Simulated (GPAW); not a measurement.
Here is a GPAW 26.7.0 calculation.

Contents of run.py:

```python
from ase import Atoms
from ase.filters import FrechetCellFilter
from ase.io import write
from ase.optimize import BFGS
from ase.units import GPa
from gpaw import GPAW, PW, setup_paths

setup_paths.insert(0, '.')

atoms = Atoms(['Ta', 'Ta'],
              cell=[[2.9003720726, 0.0, 0.0],
                    [-1.4501860363, 2.5117958953, 0.0],
                    [0.0, 0.0, 5.166274]],
              scaled_positions=[[0.3333333333, 0.6666666667, 0.25],
                                [0.6666666667, 0.3333333333, 0.75]],
              pbc=True)

calc = GPAW(mode=PW(600),
            xc='PBEsol',
            kpts={'size': (8, 8, 4), 'gamma': True},
            occupations={'name': 'fermi-dirac', 'width': 0.05},
            nbands=26,
            convergence={'density': 1e-05, 'forces': 0.0001},
            maxiter=150,
            txt='gpaw.txt')
atoms.calc = calc
opt = BFGS(FrechetCellFilter(atoms, scalar_pressure=5 * GPa), trajectory='relax.traj', logfile='-')
done = opt.run(fmax=0.02, steps=60)
calc.write('gs.gpw')
write('result.traj', atoms)
print('Converged:', done)
print('Cell:', atoms.cell.cellpar().round(4))
print('Volume:', round(atoms.get_volume(), 4))
print(atoms.get_scaled_positions().round(5))
```

Potentials or basis: PAW data sets generated in the run's folder for this functional, pw.

The run is started by

```sh
$ gpaw-setup -f PBEsol Ta
$ OMP_NUM_THREADS=1 python run.py
```

Question: Predict the relaxed cell.

Answer: a = 2.853 Å, b = 2.853 Å, c = 5.030 Å, α = 90.00°, β = 90.00°, γ = 120.00°.

Question: Estimate the space group after relaxing (to 0.05 Å).

Answer: P6_3/mmc (No. 194).

Question: What does it give for the relaxed volume?

Answer: 17.72 Å³/atom.

Final structure:
```
CELL_PARAMETERS angstrom
2.85260 0.00000 0.00000
-1.42630 2.47042 0.00000
0.00000 0.00000 5.03012
ATOMIC_POSITIONS crystal
Ta 0.33333 0.66667 0.25000
Ta 0.66667 0.33333 0.75000
```

Caveat: the real-space grid changes only in steps as the cell moves. Spin-orbit coupling is left out, which matters for the levels of Ta.

Timing: the PBEsol cell relaxation behind this (2 atoms in its input) took 2.1 min (wall time) on one thread of Arm Neoverse V1. The host was shared with other jobs.
